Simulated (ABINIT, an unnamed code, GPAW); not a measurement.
# One calculation of PdPt, 3 ways

```
CELL_PARAMETERS angstrom
1.38340 0.79871 4.56037
-1.38340 0.79871 4.56037
0.00000 -1.59741 4.56037
ATOMIC_POSITIONS crystal
Pt 0.50000 0.50000 0.50000
Pd 0.00000 0.00000 0.00000
```

The cell comes from a database or a generator and needn't be the stable form of this composition.

Alike in all runs: task single point; functional PBEsol; k mesh 11 × 11 × 11; occupations fermi-dirac, width 0.05 eV; no spin polarisation; no spin-orbit coupling. Pressure is positive in compression and, in plane waves, holds the error of the finite cutoff.

```csv
program and potentials,plane-wave cutoff (eV),notes,pressure (GPa)
"GPAW, PAW data sets generated for this functional",600,16 valence electrons an atom on average,-5.55
"ABINIT, PseudoDojo NC SR PBEsol v0.4.1 standard",1143,18 valence electrons an atom on average,-6.07
"unnamed code, all-electron LAPW, scalar-relativistic",-,-,-5.82
```

The pressure spans -6.07 (ABINIT, PseudoDojo NC SR PBEsol v0.4.1 standard) to -5.55 GPa (GPAW, PAW data sets generated for this functional), with all-electron results at -5.82.

Differences between rows come from potentials, basis sets and numerical settings, since the functional is the same but for its coding. Runs on potential files found faulty are left out.

Wall-clock times with 2 atoms in the input: PBEsol single point in the unnamed code, 81 s on one thread of AMD EPYC 7R43 (Zen 3). Each time covers all that its run computed. The hosts were shared with other jobs. The unnamed code was a development build.
